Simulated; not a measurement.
CSO: the effect of functional

CSO:

```
S O C
1.0
     3.24947    1.87608    1.99617
    -3.24947    1.87608    1.99617
     0.00000   -3.75216    1.99617
S O C
1 1 1
Direct
  0.54100 0.54100 0.54100
  0.99149 0.99149 0.99149
  0.79770 0.79770 0.79770
```

The cell comes from a database or a generator and needn't be the stable form of this composition.

The cell isn't the ideal one: volume scaled by 0.96.

Alike in all runs:

* Program: an electronic-structure code
* Task: single point
* Potentials or basis: all-electron LAPW, scalar-relativistic
* Basis error allowed: 0.002 eV/atom
* k mesh: 7 × 7 × 7
* Occupations: fermi-dirac, width 0.05 eV
* Spin: no spin polarisation

```tsv
functional	cutoff	gap on the mesh (eV)	pressure (GPa)	largest force (eV/Å)
LDA	812 eV (chosen from the basis error)	4.87	0.3	0.98
PBEsol	809 eV (chosen from the basis error)	5.00	2.1	1.28
r2SCAN	808 eV (chosen from the basis error)	?	?	?
```

Task: What does the run with functional r2SCAN give?

Result: gap on the mesh 5.47 eV; pressure 0.9 GPa; largest force 1.02 eV/Å.

Caveats: an odd mesh through Γ misses points on the zone boundary, where band edges often lie; forces of over 1 eV/Å show positions far from the minimum, so gaps and moduli don't describe the material at rest (some runs).

Wall times with 3 atoms in the input: PBEsol single point, 70 s; r2SCAN single point, 74 s; LDA single point, 88 s. They ran on 2 threads of AMD EPYC 7R43 (Zen 3). Launch command: `dft run input.yaml --threads 2 --pin off --max-ram 6144MiB --backend cpu --events-out ev --progress --plain --runs-dir out`. This isn't a like-for-like benchmark. The hosts were shared, and the program was a development build.
